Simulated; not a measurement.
**Acetic acid (C2H4O2): taking an electron away**

Aim: the vertical ionisation energy of acetic acid (C2H4O2), as cation minus neutral at the neutral's geometry, on several levels, and how well −ε(HOMO) stands in for it.

Computed with an electronic-structure code, Gaussian basis. Level: unrestricted cation, the program's frozen cores in correlated methods.

Plan: UKS PBE-D4/def2-TZVPP; UKS r2SCAN-D4/def2-TZVPP; UKS PBE0-D4/def2-TZVPP; UKS B3LYP-D4/def2-TZVPP; UKS wB97X-V/def2-TZVPP; UKS wB97M-V/def2-TZVPP; UKS B2PLYP/def2-TZVPP; UHF-CCSD(T)/def2-TZVPP; UHF-CCSD(T)/def2-QZVPP; extrapolation to the limit; then −ε(HOMO) from the neutral's earlier runs with LDA (SPW92), PBE-D4, revPBE-D4, BLYP-D4, r2SCAN-D4, B97M-V, PBE0-D4, B3LYP-D4, r2SCANh-D4, r2SCAN0-D4, HSE06-D4, BHLYP-D4, CAM-B3LYP-D4, LC-ωPBE, ωB97X-V, ωB97M-V.

## 1. The relaxed structure

All runs share one geometry, relaxed beforehand with PBE0-D4 in a triple-zeta def2 set.

SMILES `CC(=O)O`, 8 atoms, charge 0, spin multiplicity 1.

Atoms are counted from 1 here; the program's logs count them from 0.

Bond lengths: C1–C2 1.495 Å, C1–H5 1.092 Å, C1–H6 1.092 Å, C1–H7 1.087 Å, C2–O3 1.200 Å, C2–O4 1.346 Å, O4–H8 0.967 Å. Angles: C2–C1–H5 109.8°, C2–C1–H6 109.8°, C2–C1–H7 109.6°, H5–C1–H6 107.3°, H5–C1–H7 110.2°, H6–C1–H7 110.2°, C1–C2–O3 126.0°, C1–C2–O4 111.6°, O3–C2–O4 122.4°, C2–O4–H8 106.5°.

## 2. Cation, UKS PBE-D4/def2-TZVPP

The input, in.yaml:

```yaml
crystal:
  periodic: [false, false, false]
  atoms:
    - {symbol: C, position_ang: [-0.014489, 0.930101, -0.238760]}
    - {symbol: C, position_ang: [0.292454, -0.474369, 0.172418]}
    - {symbol: O, position_ang: [1.373311, -0.900890, 0.472450]}
    - {symbol: O, position_ang: [-0.812358, -1.243919, 0.171807]}
    - {symbol: H, position_ang: [-0.453360, 0.934536, -1.238267]}
    - {symbol: H, position_ang: [-0.751846, 1.361029, 0.441119]}
    - {symbol: H, position_ang: [0.897024, 1.521407, -0.226951]}
    - {symbol: H, position_ang: [-0.530725, -2.127895, 0.446175]}
basis:
  gaussian: {orbitals: def2-TZVPP}
total_charge: 1
magnetization: {spin_polarized: true, initial_magnetization: 1}
hamiltonian: {xc: pbe, dispersion: d4}
```

Command:

```bash
$ dft run in.yaml --threads 2 --pin off --events-out ev --progress --plain --max-ram 32768MiB --backend cpu
```

Further steps of the session: Cation, UKS r2SCAN-D4/def2-TZVPP; Cation, UKS PBE0-D4/def2-TZVPP; Cation, UKS B3LYP-D4/def2-TZVPP; Cation, UKS wB97X-V/def2-TZVPP; Cation, UKS wB97M-V/def2-TZVPP; Cation, UKS B2PLYP (frozen core)/def2-TZVPP; Cation, UHF-CCSD(T)/def2-TZVPP; Cation, UHF-CCSD(T)/def2-QZVPP.

Q: Predict the results of all the runs planned. Wanted: ionisation energy, CCSD(T)/CBS; nearest functional by difference; nearest −ε(HOMO); −ε(HOMO) of PBE; T1 of the cation.

As calculated:

```
                        quantity               value
  ionisation energy, CCSD(T)/CBS            10.99 eV
nearest functional by difference   B2PLYP (-0.20 eV)
                nearest −ε(HOMO)  LC-ωPBE (-0.03 eV)
                 −ε(HOMO) of PBE             6.43 eV
                T1 of the cation               0.025
```

By cation minus neutral, the functionals miss by 0.48 eV at most. −ε(HOMO) of PBE misses by 4.6 eV, since self-interaction lifts the level. Among orbital estimates LC-ωPBE comes nearest. Hartree-Fock falls 1.61 eV short, as the neutral has more correlation energy than the cation.

**Sources of the measured values.**

Acetic acid, CH₃COOH: gas-phase and matrix-isolation measurements

Gas-phase ¹H NMR gives both a property of the single molecule and the energetics of its pairing. In the monomer the OH proton resonates 3.76 ppm from the CH₃ protons, a difference obtained by extrapolating vapour data at 423 K to zero pressure [1]. A global fit to shifts measured between 25 and 100 °C gives, per mole of cyclic dimer formed, an enthalpy of −15.4 ± 0.5 kcal/mol and an entropy of −36.6 ± 1.5 cal/(mol K) at 1 atm; the fit is worse at lower temperature [1].

Earlier infrared, vapour-density and thermal-conductivity work, quoted in the same paper, puts the dimerisation enthalpy at about −15 kcal/mol [1], in agreement with the NMR result.

Infrared spectroscopy of acetic acid in solid xenon at 10 K shows a narrow band at 3535 cm⁻¹, assigned to the O–H stretch of isolated molecules, with DFT simulations aiding the band identification [2]. Anharmonicity places this fundamental below the harmonic frequency by roughly 200 cm⁻¹.

The vacuum-ultraviolet absorption spectrum of the gas has a band maximum near 148.5 nm, a value quoted from earlier work [2]. This is not an adiabatic excitation energy.

Gas-phase ion energetics, also quoted from earlier work, give a first ionisation energy of 10.62 ± 0.02 eV and a proton affinity of 783 ± 1 kJ/mol, the latter for protonation at the carbonyl oxygen [3].

Sources

[1] "Dimerization of Acetic Acid in the Gas Phase—NMR Experiments and Quantum-Chemical Calculations" (2020, doi:10.3390/molecules25092150)
[2] "UV-photoprocessing of acetic acid (CH3COOH)-bearing interstellar ice analogs" (2023, arXiv:2312.01845)
[3] "Proton affinities and ion enthalpies" (2017, doi:10.1177/1469066717728451)

Run times: 27 of the runs behind this (inputs of 8 atoms) took 0.85 s to 2.6 min of wall time each (median 2.8 s), on 2 threads (processor not recorded), plus one NVIDIA H100 GPU for 2 of the runs. Among them: revPBE-D4/def2-TZVPP single point, 0.85 s on 2 threads; CAM-B3LYP-D4/def2-TZVPP single point, 1.3 s on 2 threads; r2SCAN0-D4/def2-TZVPP single point, 1.8 s on 2 threads; B97M-V/def2-TZVPP single point, 3.1 s on 2 threads; wB97X-V/def2-TZVPP, 6.5 s on 2 threads; CCSD(T)/def2-TZVPP, 2.6 min on 2 threads. Each time covers all that its run computed. Some GPUs were shared with other jobs. The program was a development build.
